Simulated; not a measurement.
A crystal relaxed with r2SCAN has space group P6_3/mmc (No. 194) and a = 2.916 Å, c = 7.747 Å.

```json
{"atom": "W", "site": "2d", "x": "0.3333", "y": "0.6667", "z": "0.7500"}
{"atom": "Xx", "site": "4e", "x": "0.0000", "y": "0.0000", "z": "0.9095"}
```

r2SCAN gives an indirect gap of 1.41 eV, from H to K–Γ (0.20 of the way from K); the least direct gap is 1.81 eV at H. With HSE06 the valence top lies at H and the conduction bottom at K–Γ (0.20 of the way from K), 1.91 eV higher; the smallest vertical gap, at H, is 2.19 eV. Meshes: r2SCAN 12×12×4, HSE06 6×6×2. r2SCAN's ε∞ is 15.1 along x and y, 10.3 along z.

**Question.** Which element is Xx?
A. N
B. Sb
C. As
D. Bi

**Answer.** A. Xx is N: WN₂ (P6_3/mmc) from a database structure. W is surrounded by 6 N at 2.09 Å and 6 W at 2.92 Å; N is surrounded by 1 N at 1.40 Å and 3 W at 2.09 Å.

(Simulation; spin polarisation is off.)

No spin-orbit coupling is included; it can move band edges with weight on the heavy atoms by tenths of an eV.

Where an edge lies off the special points, it is a point of the mesh or the k point where a search put PBE's edge or least direct gap, reused for the other functionals, whose own edges may lie a little apart.

The meshes of the hybrids are coarse, so their gaps aren't converged to the digits shown.

Timing: 8 timed runs behind this (inputs of 6 atoms) took 2.1 s to 2.2 min of wall time each (median 19 s), on 4 threads of Arm Neoverse V1. For example: PBE band structure, 3.9 s; r2SCAN single point, 6 s; PBE relaxation, 15 s; r2SCAN relaxation, 22 s; HSE06 single point, 47 s. The times give a sense of scale, and aren't a controlled comparison. The hosts were shared with other jobs. The program was a development build.
